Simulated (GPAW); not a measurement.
**CrN: energy against volume and a worked fit**

```cif
data_structure
_symmetry_space_group_name_H-M 'F-43m'
_symmetry_Int_Tables_number 216
_cell_length_a 4.3997
_cell_length_b 4.3997
_cell_length_c 4.3997
_cell_angle_alpha 90.000
_cell_angle_beta 90.000
_cell_angle_gamma 90.000
_cell_volume 85.17
loop_
_atom_site_label
_atom_site_type_symbol
_atom_site_symmetry_multiplicity
_atom_site_Wyckoff_symbol
_atom_site_fract_x
_atom_site_fract_y
_atom_site_fract_z
_atom_site_occupancy
Cr1 Cr 4 c 0.25000 0.25000 0.25000 1
N1 N 4 a 0.00000 0.00000 0.00000 1
```

The cell comes from a database or a generator and needn't be the stable form of this composition.

The cell was scaled at fixed shape and fractions and run with GPAW, PAW data sets generated for this functional, cutoff 800 eV; PBEsol, k mesh 10 × 10 × 10 on the cell of 2 atoms, fermi-dirac occupations of 0.05 eV, collinear spin, ferromagnetic start, no spin-orbit coupling. Energies are those that the program minimises, any entropy of the smearing included. For a metal such a mesh isn't converged to the digits shown. The magnetic state is the one that the start led to, which needn't be the lowest.

```tsv
V (Å³/atom)	energy over the lowest row (meV/atom)
10.0072	11.33
10.2201	2.64
10.4330	0.00
10.6459	?
10.8589	12.22
11.0718	26.06
11.2847	44.28
```

Problem. Fit the third-order Birch-Murnaghan form, give V0, B0 and B′, and predict the energy left open.

Solution. With y = (V0/V)^(2/3), E = E0 + (9 V0 B0/16) [(y - 1)³ B′ + (y - 1)² (6 - 4y)]. Least squares through the rows shown give V0 = 10.4134 Å³/atom, E0 = 0.05 meV, B0 = 216.9 GPa (1 eV/Å³ = 160.218 GPa) and B′ = 3.02, with a largest miss of 0.10 meV, so B0 and B′ are loose. At V = 10.6459 the form with these constants gives 3.46 meV; the run gave 3.34 meV an atom.

Timing: the PBEsol equation of state behind this (2 atoms in its input) needed 5.5 min on one thread of Arm Neoverse V1. The host was shared with other jobs, which can slow a run.
